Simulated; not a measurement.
A plane-wave DFT run (scalar-relativistic PAW potentials unless the input names others): input and command.

```yaml
crystal:
  lattice:
    - [-3.1211164082, 5.00252055, 2.9390694729]
    - [3.1211164082, -5.00252055, 2.9390694729]
    - [3.1211164082, 5.00252055, -2.9390694729]
  atoms:
    - { symbol: Si, position: [0.25, 0.25, 0.0] }
    - { symbol: Si, position: [0.75, 0.75, 0.0] }
    - { symbol: Se, position: [0.1205795987, 0.7972265727, 0.9178061714] }
    - { symbol: Se, position: [0.8794204013, 0.2027734273, 0.0821938286] }
    - { symbol: Se, position: [0.6205795987, 0.7027734273, 0.323353026] }
    - { symbol: Se, position: [0.3794204013, 0.2972265727, 0.676646974] }
basis:
  ecutwfc: "300 eV"
kpoints:
  mp_grid: { grid: [6, 6, 6] }
hamiltonian:
  xc: r2scan
  pseudopotentials: { kind: paw, source: dft }
  dispersion: d3bj
scf:
  occupations: { method: gaussian, width: 0.02 }
output:
  forces: true
  eigenvalues: true
  stress: true
```

```bash
dft run input.yaml --threads 1 --pin off --max-ram 2560MiB --backend cpu --events-out ev --progress --plain --runs-dir out
```

Abridged log:
```
Warning: basis.ecutwfc = 300 eV is below the records' recommended 820 eV, and the density's cutoff is lower with it unless basis.ecutrho_ratio is high enough to keep the records' density cutoff: compare with a run at a higher cutoff
Warning: the engine holds no damping parameters fitted to this dispersion correction and functional, so the run takes those fitted to r2scan beside the three-body term, which d3bj leaves out (hamiltonian.dispersion, under Limitations)
Basis set: ecut = 300 eV, 2163 PW (Γ), exchange–correlation on 192×192×192 points (64 copies of the dense FFT grid, shifted against one another)
Bands: 44, of which v1, the nominal top of the filled ones, is band 36 counted from 1 (35 counted from 0)
Symmetry: 8 space group operations
k-points: 46 of 216
SCF iter   1: F=—  HF=-23178.217812 eV  |F-HF|=—  |Δ(HF+E_count)|=         —  Δρ=3.21e-2  dr2=2.03e0  dr2_τ=1.43e-1  ethr=2.75e-3  ⟨swp⟩=1.0  Hψ=11543  notcnv=0
SCF iter   2: F=—  HF=-23175.972103 eV  |F-HF|=—  |Δ(HF+E_count)|=    2.25e0  Δρ=1.85e-2  dr2=7.34e-1  dr2_τ=1.19e-2  ethr=2.75e-3  ⟨swp⟩=2.1  Hψ=4052  notcnv=0
SCF iter   3: F=—  HF=-23175.736526 eV  |F-HF|=—  |Δ(HF+E_count)|=   2.36e-1  Δρ=6.05e-3  dr2=7.07e-2  dr2_τ=3.61e-3  ethr=1.02e-3  ⟨swp⟩=3.6  Hψ=4222  notcnv=0  defer=73
SCF iter   4: F=—  HF=-23175.746436 eV  |F-HF|=—  |Δ(HF+E_count)|=   9.91e-3  Δρ=1.61e-3  dr2=3.93e-3  dr2_τ=9.22e-5  ethr=9.82e-5  ⟨swp⟩=3.1  Hψ=3279  notcnv=0  defer=88
SCF iter   5: F=—  HF=-23175.748933 eV  |F-HF|=—  |Δ(HF+E_count)|=   2.50e-3  Δρ=3.03e-4  dr2=2.19e-4  dr2_τ=8.46e-6  ethr=5.46e-6  ⟨swp⟩=2.0  Hψ=2974  notcnv=0  defer=106
SCF iter   6: F=—  HF=-23175.749131 eV  |F-HF|=—  |Δ(HF+E_count)|=   1.98e-4  Δρ=7.27e-5  dr2=1.09e-5  dr2_τ=3.78e-7  ethr=3.04e-7  ⟨swp⟩=2.0  Hψ=2575  notcnv=0  defer=106
SCF iter   7: F=—  HF=-23175.749142 eV  |F-HF|=—  |Δ(HF+E_count)|=   1.03e-5  Δρ=1.17e-5  dr2=2.85e-7  dr2_τ=8.76e-9  ethr=1.51e-8  ⟨swp⟩=2.0  Hψ=2694  notcnv=0  defer=106
SCF iter   8: F=-23175.749142 eV  HF=-23175.749142 eV  |F-HF|=1.48e-8  |Δ(HF+E_count)|=   3.84e-7  Δρ=2.59e-6  dr2=1.49e-8  dr2_τ=2.14e-10  ethr=1.39e-10  ⟨swp⟩=10.9  Hψ=8975  notcnv=0
SCF 1 converged in 8 iterations: F = -23175.749142 eV  dr2 = 1.49e-8
SCF converged after 8 iterations
Free energy (F): -23175.749142 eV
Harris-Foulkes:  -23175.749142 eV  (|F-HF|=1.48e-8)
Internal energy: -23175.749142 eV  (E = F + TS)
E sigma→0 (E₀):  -23175.749142 eV
Fermi energy:    5.015247 eV
  E_disp       = -0.706689  (pairwise vdW)
--- Forces (eV/Å), atoms counted from 1 ---
  atom   1  Si     0.00000000     0.00000000     0.00000000
  atom   2  Si     0.00000000     0.00000000     0.00000000
  atom   3  Se     0.06915862    -0.10857112     0.00000000
  atom   4  Se    -0.06915862     0.10857112     0.00000000
  atom   5  Se    -0.06915862    -0.10857112     0.00000000
  atom   6  Se     0.06915862     0.10857112     0.00000000
--- Stress (GPa, compression-positive) ---
       -1.071617       0.000000       0.000000
        0.000000      -1.009625       0.000000
        0.000000       0.000000      -1.068203
  P = ⅓ Tr σ = -1.0498 GPa (-10.498 kbar)
```

Apart from outputs, empty bands and the relaxation, which only the reference makes, the input differs from a reference run on usual settings in basis.ecutwfc: 500 → "300 eV"; hamiltonian.pseudopotentials: not typed → {"kind": "paw", "source": "dft"}; hamiltonian.dispersion: not typed → "d3bj". The reference, at the same geometry, ended its own course with pressure 0.00 GPa, largest force 0.001 eV/Å, gap on the mesh 2.32 eV. This run converged in 8 SCF iterations with a total energy on another zero, pressure -1.05 GPa, largest force 0.129 eV/Å, gap on the mesh 2.35 eV. Its cutoff is looser than usual. The Hamiltonian differs as well, so the change in the result can't be put down to that alone.

It took 24 s on 1 thread of Intel(R) Xeon(R) Platinum 8259CL CPU @ 2.50GHz (Skylake/Cascade Lake), with other jobs on the host, peak memory 1 GiB.